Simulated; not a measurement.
Debugging a scan of the Hubbard U of TiHgO₃, space group Pm-3m (unnamed code through its Python package).

`plus_u_tihgo3.py`:
```python
# -*- coding: utf-8 -*-
'''DFT+U scan for TiHgO3.'''

import logging
import sys
import warnings

import dft as az
import numpy as np
from tabulate import tabulate

logging.basicConfig(stream=sys.stdout, format='[%(levelname)s] %(message)s')
logger = logging.getLogger('calc')
logger.setLevel(logging.INFO)

VDW = 'd3bjatm'
MIXING_BETA = 0.3
TOLERANCE = 1e-09
KSPACING = 0.36
OCCUPATIONS = 'Fixed'
ECUT = 380


def count_gap(report):
    # lowest empty less highest filled band, counting bands; zero where they overlap
    return max(report.get('gap_by_band_count_ev') or 0.0, 0.0)


def main():
    warnings.simplefilter('ignore', az.DeckWarning)

    system = (
        az.Lattice.from_parameters(3.921312, 3.921312, 3.921312, alpha=90.0, beta=90.0, gamma=90.0)
        .atom('Ti', [0.5, 0.5, 0.5])
        .atom('Hg', [0.0, 0.0, 0.0])
        .atom('O', [0.5, 0.5, 0.0])
        .atom('O', [0.5, 0.0, 0.5])
        .atom('O', [0.0, 0.5, 0.5])
    )

    setup = (
        system.calculation()
        .functional(az.Functional.R2SCAN, dispersion=VDW)
        .mixing('msr1', beta=MIXING_BETA)
        .scf(tolerance=TOLERANCE, self_checks='low')
        .kpoints(spacing=KSPACING)
        .occupations(OCCUPATIONS)
        .basis(ECUT, xc_grid=2)
        .band_table()
    )
    rows = []
    for u in [0.0, 1.5, 3.0, 4.5, 6.0]:
        report = setup.hubbard('Ti', 'd', u_eff=u).run(threads=1, pin='off').report
        shell = report['hubbard']['n_scf']
        rows.append((u, count_gap(report), sum(shell) / len(shell), report['n_iterations']))
    print(tabulate(rows, headers=['U_eff eV', 'gap by band count eV', 'Ti d occupation (projector)', 'iterations'], floatfmt='.4f', tablefmt='plain'))


if __name__ == '__main__':
    main()
```

```console
$ python plus_u_tihgo3.py
RunWarning: iter 1: σ=0 fill of 25 bands saw a band overlap (occupied 9.8317 eV > unoccupied 9.2520 eV) — on an unconverged iterate often a transient of an unconverged empty band; one that stands at [...]
RunWarning: a fill by count may have filled part of one level: at k-index 0 the highest filled band, 9.897383 eV, and the lowest empty band, 9.897383 eV, stand 1.776e-15 eV apart, within the solve's [...]
RunWarning: the bands overlap at the fill by count (25 filled at each k-point of a channel): the highest filled level, 10.494149 eV at k-index 5, stands 0.5968 eV over the lowest empty one, 9.897383 [...]
  U_eff eV    gap by band count eV    Ti d occupation (projector)    iterations
    0.0000                  0.0000                         2.2538            10
    1.5000                  0.0000                         2.1903            10
    3.0000                  0.0000                         2.1244            10
    4.5000                  0.0000                         2.0563            10
    6.0000                  0.0000                         1.9863            10
```
(Warnings from the package without file and line, shortened, repeats left out.)

The script ran to its end, but the result can't be trusted. Why?

The fault: fixed occupations, though the bands overlap at this level of theory. The change:

```diff
--- before
+++ after
@@ -19,3 +19,4 @@
 KSPACING = 0.36
-OCCUPATIONS = 'Fixed'
+OCCUPATIONS = 'fermi_dirac'
+SIGMA = 0.05
 ECUT = 380
@@ -46,3 +47,3 @@
         .kpoints(spacing=KSPACING)
-        .occupations(OCCUPATIONS)
+        .occupations(OCCUPATIONS, width=SIGMA)
         .basis(ECUT, xc_grid=2)
```

After the fix:

`python plus_u_tihgo3.py` gives:
```text
  U_eff eV    gap by band count eV    Ti d occupation (projector)    iterations
    0.0000                  0.0000                         2.2529            10
    1.5000                  0.0000                         2.1893            10
    3.0000                  0.0000                         2.1235            10
    4.5000                  0.0000                         2.0554            10
    6.0000                  0.0000                         1.9854            10
```

Reading the output:
- The cutoff lies under the one recommended for these potentials.
- The run is spin-unpolarised.
- Dispersion corrections can be off by several per cent in the lattices of metals, and by several GPa in the pressure at a fixed cell.
- U, its shell and the double counting are chosen to explore, and aren't derived for this compound.
- For a metal this k-point mesh is coarse: on a finer one energies can move by several to tens of meV an atom and pressures by half a GPa or more, differences at one mesh by less.
- A gap by band count of zero or less means overlapping bands, a metal.
- A Hubbard U without spin forces both spins into the same orbitals, which can open a gap or pick a state that a spin-polarised run wouldn't.
- The structure comes from a database of computed cells and needn't be a stable or known phase.
- Levels are Kohn-Sham eigenvalues on this mesh, without spin-orbit coupling.
- Shell occupations and the effect of U depend on the projectors; a run with no .spin step is spin-unpolarised, and each U may end in a state that isn't the lowest.
- The script silences the warnings on its input, which a real study should read.
- It ran for 16 s on 1 thread of Arm Neoverse V1, with other jobs on the host, peak memory 0.41 GiB.
